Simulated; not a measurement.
# TaSb₂

Computed with an electronic-structure code (plane waves, PAW, 420 eV cutoff): PBE, scalar-relativistic, no spin polarisation, Γ-centred 8×8×4 mesh, 0.05 eV Gaussian smearing. The datasets are the program's generated set soft_2.

```
CELL_PARAMETERS angstrom
5.17475 -1.84667 0.00727
5.17475 1.84667 0.00727
-4.26615 0.00000 7.21748
ATOMIC_POSITIONS crystal
Sb 0.14832 0.14832 0.53478
Sb 0.85168 0.85168 0.46522
Sb 0.40497 0.40497 0.11240
Sb 0.59503 0.59503 0.88760
Ta 0.84968 0.84968 0.81175
Ta 0.15032 0.15032 0.18825
```

The chain of runs began from a structure of the Materials Project database, expanded in volume; all values here are this work's own. Such entries can be computed or ordered models and not known phases.

The cell is relaxed to zero pressure at this level.

The cell has space group C2/m (read at 0.01 Å). In it the stress is 0.00, 0.02, 0.02, 0.00, -0.01, 0.00 GPa and the largest force component 0.005 eV/Å. Each change below starts from this cell, without further relaxation. Stress is in GPa, positive in compression, in the order xx, yy, zz, yz, xz, xy; energies are counted from the cell above and are free energies with the smearing's entropy, which match forces and stress in a metal.

Q: What happens when atom 5 (Ta) is moved by 0.08 Å along z?

A: The energy changes by 45.5 meV per cell, and the force on it along the shift is -1.127 eV/Å (−F/u = 14.08 eV/Å²). Stress: 0.10, 0.45, 0.08, 0.00, -0.10, 0.00.
| atom | Fx (eV/Å) | Fy | Fz |
| --- | --- | --- | --- |
| Sb1 | 0.185 | 0.000 | 0.298 |
| Sb2 | -0.128 | 0.000 | 0.199 |
| Sb3 | -0.129 | 0.000 | 0.349 |
| Sb4 | 0.003 | 0.000 | 0.080 |
| Ta5 | 0.036 | 0.000 | -1.127 |
| Ta6 | 0.034 | 0.000 | 0.201 |
In a harmonic crystal the energy would rise by −½F·u = ½ × 14.08 × 0.08² eV = 45.1 meV, which matches.

Q: What happens when atom 6 (Ta) is moved by 0.20 Å along z?

A: The energy changes by 299.1 meV per cell, and the force on it along the shift is -3.082 eV/Å (−F/u = 15.41 eV/Å²). Stress: 0.63, 0.44, 2.08, 0.00, -0.04, 0.00.
```tsv
atom	Fx (eV/Å)	Fy	Fz
Sb1	-0.438	0.000	0.823
Sb2	0.572	0.000	1.053
Sb3	0.009	0.000	0.212
Sb4	-0.193	0.000	0.565
Ta5	0.027	0.000	0.429
Ta6	0.023	0.000	-3.082
```
In a harmonic crystal the energy would rise by −½F·u = ½ × 15.41 × 0.20² eV = 308.2 meV, which matches.

Q: What stress follows from an engineering strain of -2 % in xy, atoms carried along?

A: 0.06, 0.09, 0.04, 0.23, 0.01, 1.59 GPa; the energy changes by 13.8 meV per cell.
```tsv
atom	Fx (eV/Å)	Fy	Fz
Sb1	0.000	-0.117	-0.001
Sb2	0.000	0.117	0.001
Sb3	-0.001	-0.066	-0.004
Sb4	0.001	0.066	0.004
Ta5	-0.012	-0.013	-0.005
Ta6	0.012	0.013	0.005
```
The change of the stress over the strain gives a clamped-atom stiffness of about 80 GPa for this component.
In a harmonic crystal the energy would rise by V(½Cε² − σ₀ε), with σ₀ the stress of the unstrained cell, = 13.7 meV, which matches.

Q: What stress follows from an engineering strain of -1 % in yy, atoms carried along?

A: 0.53, 1.78, 0.82, 0.00, 0.14, 0.00 GPa; the energy changes by 7.7 meV per cell.
```
atom  Fx (eV/Å)     Fy      Fz
 Sb1     -0.049  0.000  -0.045
 Sb2      0.049  0.000   0.045
 Sb3     -0.034  0.000   0.031
 Sb4      0.034  0.000  -0.031
 Ta5     -0.001  0.000  -0.029
 Ta6      0.001  0.000   0.029
```
The change of the stress over the strain gives a clamped-atom stiffness of about 176 GPa for this component, a secant value that lies under the elastic constant in tension and over it in compression, by several per cent for each per cent of strain.
In a harmonic crystal the energy would rise by V(½Cε² − σ₀ε), with σ₀ the stress of the unstrained cell, = 7.8 meV, which matches.

Q: All atoms and the cell are disturbed at random:
```
CELL_PARAMETERS angstrom
5.11829 -1.78887 -0.04358
5.17005 1.93387 -0.04886
-4.31567 -0.07010 7.31096
ATOMIC_POSITIONS crystal
Sb 0.14255 0.14465 0.52639
Sb 0.87365 0.82944 0.46906
Sb 0.41547 0.40073 0.09228
Sb 0.55788 0.61187 0.87677
Ta 0.87201 0.84157 0.83668
Ta 0.13844 0.17175 0.19883
```
Give the energy change, the stress and the forces.

A: 895.9 meV per cell; stress 3.67, 3.20, 1.92, 0.29, 0.30, -2.61 GPa.
```
atom  Fx (eV/Å)      Fy      Fz
 Sb1      0.235  -0.045   0.997
 Sb2     -0.061   0.612   0.352
 Sb3     -1.881   0.395   2.546
 Sb4      0.793  -0.970   0.827
 Ta5      0.251   1.106  -3.742
 Ta6      0.664  -1.098  -0.981
```

Q: All atoms and the cell are disturbed at random:
```
CELL_PARAMETERS angstrom
5.19489 -1.84791 -0.03382
5.18347 1.81596 -0.01999
-4.32560 0.04020 7.13863
ATOMIC_POSITIONS crystal
Sb 0.14497 0.16101 0.53475
Sb 0.85969 0.83930 0.46254
Sb 0.40513 0.39640 0.12535
Sb 0.57785 0.63013 0.88437
Ta 0.83943 0.85813 0.80104
Ta 0.17293 0.11501 0.19195
```
Give the energy change, the stress and the forces.

A: 425.0 meV per cell; stress 0.49, 2.48, 4.48, -0.53, 1.37, 0.53 GPa.
```tsv
atom	Fx (eV/Å)	Fy	Fz
Sb1	-0.939	-0.139	-0.160
Sb2	0.647	-0.099	0.078
Sb3	0.744	-0.088	-0.784
Sb4	-1.015	-0.716	0.114
Ta5	-0.049	-0.272	1.679
Ta6	0.612	1.314	-0.926
```

No spin–orbit coupling, a notable omission for heavy elements.

The two tantalum sites are related by inversion, so the two upward shifts probe opposite directions of one potential well. The restoring ratio is 14.08 eV/Å² for the smaller shift and 15.41 eV/Å² for the larger. The energy lies slightly above the harmonic estimate in the first case and below it in the second, which suggests a cubic term and not just stiffening with amplitude. The geometry supports this: the larger shift drives Ta6 towards Sb1 and Sb2 and away from its tantalum partner, so short-range repulsion in the compressed Ta–Sb contacts probably outweighs the softening of the stretched ones. The large forces on Sb1 and Sb2 fit that picture.

The lattice resists compression along y much more than xy shear, as expected when shear can be taken up largely by changing bond angles. Both strains leave forces on the atoms, so internal relaxation would lower these stiffnesses. Restoring forces for single-atom shifts do not establish dynamical stability, which requires the coupled modes across the Brillouin zone.

Time and hardware: 7 timed runs behind this (PBE single point; inputs of 6 atoms) took 5.1 to 48 s of wall time each (median 12 s), on 4 threads of Arm Neoverse V2. Launch command: `dft run input.yaml --threads 4 --pin off --max-ram 7168MiB --backend cpu --events-out ev --progress --plain --runs-dir out`. The hosts were shared, and the program was a development build.
